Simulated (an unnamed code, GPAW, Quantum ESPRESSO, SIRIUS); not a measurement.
Sn2Pt: 4 runs at one level of theory

```
Pt Sn
1.0
     0.00000    3.21250    3.21250
     3.21250    0.00000    3.21250
     3.21250    3.21250    0.00000
Pt Sn
1 2
Direct
  0.00000 0.00000 0.00000
  0.75000 0.75000 0.75000
  0.25000 0.25000 0.25000
```

Alike in all runs: task single point; functional PBEsol; k mesh 7 × 7 × 7; occupations fermi-dirac, width 0.05 eV; no spin polarisation; no spin-orbit coupling. Pressure is positive in compression and, in plane waves, holds the error of the finite cutoff.

| program and potentials | plane-wave cutoff (eV) | notes | pressure (GPa) |
| --- | --- | --- | --- |
| unnamed code, all-electron LAPW, scalar-relativistic | - | - | 1.69 |
| Quantum ESPRESSO, GBRV 1.5 PBEsol | 925 | 14.67 valence electrons an atom on average | 1.31 |
| GPAW, PAW data sets generated for this functional | 600 | 14.67 valence electrons an atom on average | 1.31 |
| SIRIUS, PseudoDojo 0.4.1 PBEsol standard (scalar relativistic) | 1152 | 15.33 valence electrons an atom on average | 2.01 |

The pressure spans 1.31 (GPAW, PAW data sets generated for this functional) to 2.01 GPa (SIRIUS, PseudoDojo 0.4.1 PBEsol standard (scalar relativistic)), with all-electron results at 1.69.

The functional is the same throughout but for its coding, so the spread measures potentials, basis and numerics; runs on potential files found faulty are left out.

Wall-clock times with 3 atoms in the input: PBEsol single point in the unnamed code, 7.2 s on 2 threads, on Arm Neoverse V2. The times give a sense of scale. The hosts were shared, and the unnamed code was a development build. The version of Quantum ESPRESSO was 7.5.
